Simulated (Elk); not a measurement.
The system is HfO2.

```
CELL_PARAMETERS angstrom
0.00000 2.55750 2.55750
2.55750 0.00000 2.55750
2.55750 2.55750 0.00000
ATOMIC_POSITIONS crystal
Hf 0.00000 0.00000 0.00000
O 0.75000 0.75000 0.75000
O 0.25000 0.25000 0.25000
```

Measurements of this composition are mostly on another form, of space group No. 14.

Base run:

| Property | Result |
| --- | --- |
| Program | Elk 11.2.3 (patched build) |
| Functional | PBEsol |
| Potentials or basis | APW+lo |
| rgkmax | 8 |
| k mesh | 9 × 9 × 9 |
| Occupations | fermi-dirac, width 0.05 eV |
| Spin | no spin polarisation |

Its results: band gap on the k mesh 3.71 eV, indirect (least direct gap 3.83 eV).

Task: The run is repeated on the same cell with these changes: functional from PBEsol to PBE. What comes out?

Result: Band gap on the k mesh 3.84 eV, indirect (least direct gap 3.95 eV).

Caveats: spin-orbit coupling is left out, which moves the levels of the heavy elements; the mesh misses the band edges, which the band path finds closer together.

Wall-clock times with 3 atoms in the input: PBEsol band structure, 27 s; PBE band structure, 30 s. They ran on 4 threads of AMD EPYC 7R43 (Zen 3). Launch command: `OMP_NUM_THREADS=4 elk`. Each time covers all that its run computed. The hosts were shared, so the times are rough.
